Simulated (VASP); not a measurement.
Runs of VASP 6.6.1 on Te2Au. Symmetry: P-3m1, No. 164, trigonal system. The conventional cell has a = 4.156 Å, b = 4.156 Å, c = 5.080 Å, α = 90.00°, β = 90.00°, γ = 120.00°. Around Te (site symmetry 3m) lie 3 Au at 2.81 Å and 3 Te at 3.21 to 3.22 Å. Around Au (site symmetry -3m) lie 6 Te at 2.81 Å. 

```tsv
task	level	potentials or basis	cell	cutoff (eV)	k mesh for the DOS	occupations for the DOS	pressure (GPa)	largest force (eV/Å)
band structure	LDA	VASP PAW LDA potentials, release 64 (Te, Au)	C2/m, 25.32 Å³/atom	520	-	-	(a)	0.07
relaxation of cell and atoms	PBEsol	VASP PAW PBE potentials, release 64 (Te, Au)	relaxed	600	-	-	0.0	0.01
band structure	PBEsol	VASP PAW PBE potentials, release 64 (Te, Au)	C2/m, 25.32 Å³/atom	520	-	-	0.0	-
band structure	r2SCAN	VASP PAW PBE potentials, release 64 (Te, Au)	C2/m, 25.32 Å³/atom	520	-	-	2.8	0.07
```

Alike in all rows: no spin polarisation; k mesh 10 × 10 × 8; smearing methfessel-paxton 0.1 eV.

Problem. Estimate the missing entries.

Solution. (a) -1.7.

Caveats: the PAW data sets were made with another functional, which shifts forces and pressure a little (some runs).

Wall time of the runs with 3 atoms in the input: PBEsol band structure, 48 s; LDA band structure, 49 s; r2SCAN band structure, 3.2 min; PBEsol cell relaxation, 5 min. They ran on 4 MPI ranks of Intel Xeon 6975P-C (Granite Rapids). This isn't a like-for-like benchmark. The hosts were shared with other jobs, which can slow a run.
